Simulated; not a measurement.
# Density of states of AlPt3

Space group Pm-3m (No. 221). a = 3.890 Å, b = 3.890 Å, c = 3.890 Å, α = 90.00°, β = 90.00°, γ = 90.00°
```
atom  site  symmetry       x       y       z
  Al    1a      m-3m  0.0000  0.0000  0.0000
  Pt    3c    4/mm.m  0.0000  0.5000  0.5000
```

The runs use the primitive cell with vectors (3.890, 0.000, 0.000), (0.000, 3.890, 0.000), (0.000, 0.000, 3.890) Å, to which the k mesh refers.

Symmetry: Pm-3m, No. 221, cubic system. Conventional cell: a = 3.890 Å, b = 3.890 Å, c = 3.890 Å, α = 90.00°, β = 90.00°, γ = 90.00°. Al (site symmetry m-3m) has 12 Pt at 2.75 Å as nearest neighbours. Around Pt (site symmetry 4/mmm) lie 4 Al at 2.75 Å and 8 Pt at 2.75 Å.

The cell is the one relaxed in the Materials Project (mp-188), not relaxed further here; entries there can be hypothetical.

Spin polarisation is left out, and whether a magnetic state lies lower isn't shown here.

No spin–orbit coupling, which matters for the heavy atoms here.

All numbers below come from DFT, r2SCAN, all-electron LAPW, scalar-relativistic.

The runs use a Γ-centred 9×9×9 k mesh, Fermi–Dirac smearing of 0.08 eV, basis error target 1 meV/atom, no spin polarisation.

Which of the resolved shells contributes most within 0.3 eV of the Fermi level?

Pt 5d, with 85 % of all states there; Al 3s follows with 5 %.

Where is the centre of the filled Pt 5d states between -14 eV and the top of the filled states?

-3.61 eV from the Fermi level.

Tabulate the density of states.

States per eV and cell, averaged over 0.4 eV, from -5.8 to 4.0 eV, with energies (bin centres) from the Fermi level; empty bins are left out. The partial columns, the largest 5 alone, are projections on Löwdin-orthogonalised atomic shells (those that the program's projection atoms carry: the occupied ones and, for some elements, an empty d or f shell; other empty shells have no column), summed over atoms of an element. Weights on diffuse s and p shells depend on that basis and aren't pure angular character.
```json
{"E (eV)": "-5.7", "total": "5.54", "Pt 5d": "5.01", "Al 3p": "0.23", "Pt 6s": "0.25", "Al 3s": "0.02", "Pt 5p": "0.01"}
{"E (eV)": "-5.3", "total": "4.99", "Pt 5d": "4.46", "Al 3p": "0.29", "Pt 6s": "0.16", "Al 3s": "0.03", "Pt 5p": "0.01"}
{"E (eV)": "-4.9", "total": "3.85", "Pt 5d": "3.29", "Al 3p": "0.33", "Pt 6s": "0.14", "Al 3s": "0.03", "Pt 5p": "0.01"}
{"E (eV)": "-4.5", "total": "4.49", "Pt 5d": "3.89", "Al 3p": "0.40", "Pt 6s": "0.11", "Al 3s": "0.03", "Pt 5p": "0.02"}
{"E (eV)": "-4.1", "total": "6.06", "Pt 5d": "5.43", "Al 3p": "0.39", "Pt 6s": "0.12", "Al 3s": "0.03", "Pt 5p": "0.02"}
{"E (eV)": "-3.7", "total": "4.41", "Pt 5d": "3.89", "Al 3p": "0.31", "Pt 6s": "0.12", "Al 3s": "0.01", "Pt 5p": "0.02"}
{"E (eV)": "-3.3", "total": "3.02", "Pt 5d": "2.61", "Al 3p": "0.24", "Pt 6s": "0.09", "Al 3s": "0.02", "Pt 5p": "0.01"}
{"E (eV)": "-2.9", "total": "3.78", "Pt 5d": "3.48", "Al 3p": "0.13", "Pt 6s": "0.10", "Al 3s": "0.02", "Pt 5p": "0.01"}
{"E (eV)": "-2.5", "total": "6.09", "Pt 5d": "5.65", "Al 3p": "0.14", "Pt 6s": "0.20", "Al 3s": "0.02", "Pt 5p": "0.01"}
{"E (eV)": "-2.1", "total": "6.07", "Pt 5d": "5.59", "Al 3p": "0.12", "Pt 6s": "0.26", "Al 3s": "0.01", "Pt 5p": "0.01"}
{"E (eV)": "-1.7", "total": "6.47", "Pt 5d": "5.91", "Al 3p": "0.16", "Pt 6s": "0.26", "Al 3s": "0.02", "Pt 5p": "0.01"}
{"E (eV)": "-1.3", "total": "2.88", "Pt 5d": "2.59", "Al 3p": "0.11", "Pt 6s": "0.08", "Al 3s": "0.04", "Pt 5p": "0.00"}
{"E (eV)": "-0.9", "total": "3.61", "Pt 5d": "2.71", "Al 3p": "0.16", "Pt 6s": "0.22", "Al 3s": "0.31", "Pt 5p": "0.01"}
{"E (eV)": "-0.5", "total": "2.48", "Pt 5d": "1.75", "Al 3p": "0.12", "Pt 6s": "0.17", "Al 3s": "0.24", "Pt 5p": "0.00"}
{"E (eV)": "-0.1", "total": "2.83", "Pt 5d": "2.34", "Al 3p": "0.14", "Pt 6s": "0.07", "Al 3s": "0.17", "Pt 5p": "0.00"}
{"E (eV)": "0.3", "total": "1.42", "Pt 5d": "1.34", "Al 3p": "0.03", "Pt 6s": "0.01", "Al 3s": "0.02", "Pt 5p": "0.00"}
{"E (eV)": "0.7", "total": "0.37", "Pt 5d": "0.31", "Al 3p": "0.05", "Pt 6s": "0.00", "Al 3s": "0.00", "Pt 5p": "0.00"}
{"E (eV)": "1.1", "total": "0.39", "Pt 5d": "0.23", "Al 3p": "0.13", "Pt 6s": "0.01", "Al 3s": "0.00", "Pt 5p": "0.00"}
{"E (eV)": "1.5", "total": "0.89", "Pt 5d": "0.47", "Al 3p": "0.32", "Pt 6s": "0.05", "Al 3s": "0.01", "Pt 5p": "0.00"}
{"E (eV)": "1.9", "total": "2.24", "Pt 5d": "1.12", "Al 3p": "0.72", "Pt 6s": "0.25", "Al 3s": "0.05", "Pt 5p": "0.01"}
{"E (eV)": "2.3", "total": "1.63", "Pt 5d": "0.64", "Al 3p": "0.58", "Pt 6s": "0.20", "Al 3s": "0.09", "Pt 5p": "0.00"}
{"E (eV)": "2.7", "total": "1.32", "Pt 5d": "0.42", "Al 3p": "0.51", "Pt 6s": "0.17", "Al 3s": "0.09", "Pt 5p": "0.00"}
{"E (eV)": "3.1", "total": "1.03", "Pt 5d": "0.27", "Al 3p": "0.40", "Pt 6s": "0.15", "Al 3s": "0.09", "Pt 5p": "0.00"}
{"E (eV)": "3.5", "total": "0.97", "Pt 5d": "0.21", "Al 3p": "0.37", "Pt 6s": "0.17", "Al 3s": "0.10", "Pt 5p": "0.00"}
{"E (eV)": "3.9", "total": "0.76", "Pt 5d": "0.13", "Al 3p": "0.27", "Pt 6s": "0.15", "Al 3s": "0.09", "Pt 5p": "0.00"}
```

Timing: the run behind this (4 atoms in its input) took 2.4 min on one thread (processor not recorded). The program was a development build.
